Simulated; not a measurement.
YMg (R-3m); field of 500 T on the spins.

```
Y Mg
1.0
     1.73343    1.00080    5.54235
    -1.73343    1.00080    5.54235
     0.00000   -2.00159    5.54235
Y Mg
1 1
Direct
  0.50000 0.50000 0.50000
  0.00000 0.00000 0.00000
```

The source of the geometry is a structure from the Materials Project; atoms and cell stay fixed.

Functional, mesh and filling: PBEsol, 11×11×11 k mesh, Fermi–Dirac smearing of 0.1 eV. LAPW is all-electron LAPW. Site moments are integrated in spheres about the atoms. Start moments (μB): Y1 0.05.

The self-consistent cycle went as follows.

```
iteration  Harris–Foulkes energy less the last (meV)  density residual (eV)  M (μB)  ∫|m| (μB)
        1                                   -244.428                1.0e+00  0.1019     0.1019
        2                                   -140.065                5.9e-01  0.1429     0.1429
        3                                    -12.762                6.1e-02  0.1606     0.1606
        4                                     -0.536                2.7e-03  0.1685     0.1685
        5                                     -0.138                4.4e-04  0.1734     0.1734
        6                                     -0.022                3.1e-04  0.1745     0.1745
        7                                     -0.001                8.8e-05  0.1780     0.1780
        8                                      0.001                1.2e-05  0.1809     0.1809
        9                                      0.000                1.8e-07  0.1833     0.1833
       10                                      0.000                1.4e-07  0.1840     0.1840
       11                                      0.000                1.5e-08  0.1845     0.1845
       12                                      0.000                1.4e-09  0.1849     0.1850
       13                                      0.000                8.0e-10  0.1852     0.1852
       14                                      0.000                1.5e-10  0.1852     0.1852
       15                                      0.000                1.7e-11  0.1852     0.1852
```

Site moments (μB): Y1 0.11, Mg2 0.03. Cell moment 0.19 μB.

The runs typed with the search for lower states off end where their start leads. None of this fixes the real material's magnetic order: only patterns that fit the cell were computed, at zero temperature, with a functional that can overstate moments.

Timing: the run behind this (2 atoms in its input) took 56 s on one thread of Arm Neoverse V1, with a peak memory of 0.58 GiB. Launch command: `dft run input.yaml --threads 1 --pin off --max-ram 3072MiB --backend cpu --events-out ev --progress --plain --runs-dir out`. The host was shared with other jobs. The program was a development build.
